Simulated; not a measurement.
In2Au under changes of volume

One of the cells (22.907 Å³/atom); the others are scaled copies at fixed shape and fractional positions:

```
CELL_PARAMETERS angstrom
0.00000 3.25100 3.25100
3.25100 0.00000 3.25100
3.25100 3.25100 0.00000
ATOMIC_POSITIONS crystal
Au 0.00000 0.00000 0.00000
In 0.75000 0.75000 0.75000
In 0.25000 0.25000 0.25000
```

```yaml
Program: an electronic-structure code
Functional: LDA
Potentials_or_basis: built-in PAW
Cutoff: "420 eV (not typed: the program's choice for these potentials)"
k_mesh: 7 × 7 × 7
Occupations: fermi-dirac, width 0.05 eV
Spin: no spin polarisation
```

| volume (Å³/atom) | energy over the lowest point (meV/atom) | pressure (GPa) |
| --- | --- | --- |
| 21.532 | 12.18 | 4.1 |
| 21.990 | 3.59 | 2.2 |
| 22.448 | 0.00 | 0.6 |
| 22.907 | 0.29 | -0.8 |
| 23.365 | ? | ? |
| 23.823 | 11.10 | -3.2 |
| 24.281 | 21.32 | -4.2 |

Question: What does the run at 23.365 Å³/atom give?

Answer: Energy over the lowest point 4.04 meV/atom; pressure -2.0 GPa.

Worked out: A Birch-Murnaghan fit of order 3 (a polynomial in V^(-2/3)) to the other rows has its minimum at 22.64 Å³/atom with B0 = V·E''(V) = 67 GPa and B' = 4.6. It gives 4.09 meV/atom at 23.365 Å³/atom, against the run's 4.04, and -dE/dV = -2.0 GPa, against -2.0.

Energies are extrapolated to zero smearing.

Caveats: the PAW data sets come from PBE, with cores solved anew for the run's functional, which leaves a small shift of forces and pressure.

Timing: 7 timed runs behind this (LDA single point; inputs of 3 atoms) took 1.5 to 2 s of wall time each (median 1.9 s), on one thread of Intel Xeon at 2.3 GHz. Launch command: `dft run input.yaml --threads 1 --pin off --max-ram 3584MiB --backend cpu --events-out ev --progress --plain --runs-dir out`. The hosts were shared, and the program was a development build.
